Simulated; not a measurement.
The system is NbTe2.

```
Te Nb
1.0
     3.72046    0.00000    0.00000
    -1.86023    3.22202    0.00000
     0.00000    0.00000    7.14827
Te Nb
2 1
Cartesian
  0.0000 2.1480 1.8183
  1.8602 1.0740 5.3300
  0.0000 0.0000 0.0000
```

Measurements of this composition are mostly on another form, of space group No. 12.

Base run:

| Item | Value |
| --- | --- |
| Program | unnamed code |
| Functional | LDA |
| Potentials or basis | built-in PAW |
| Cutoff | 420 eV (not typed: the program's choice for these potentials) |
| k mesh | 6 × 6 × 3 |
| Occupations | fermi-dirac, width 0.05 eV |
| Spin | spin-orbit coupling, no magnetisation |

Its results: band gap on the k mesh none (metal or under the smearing width); pressure -5.0 GPa; largest force 0.303 eV/Å.

Q: The run is repeated on the same cell with these changes: functional from LDA to PBE. What comes out?

A: Band gap on the k mesh none (metal or under the smearing width); pressure -0.2 GPa; largest force 0.110 eV/Å.

PBE binds less tightly than LDA, so the same cell stands under more pressure.

Caveats: the PAW data sets come from PBE, with cores solved anew for the run's functional, which leaves a small shift of forces and pressure (some runs); this functional lacks dispersion, which binds the layers, so the pressure and a relaxed spacing across them are unreliable (some runs).

Wall time of the runs with 3 atoms in the input: PBE band structure with spin-orbit coupling, 3.2 min; LDA band structure with spin-orbit coupling, 3.5 min. They ran on 2 threads of AMD EPYC (Zen 3). Launch command: `dft run input.yaml --threads 2 --pin off --max-ram 5632MiB --backend cpu --events-out ev --progress --plain --runs-dir out`. Each time covers all that its run computed. The hosts were shared, and the program was a development build.
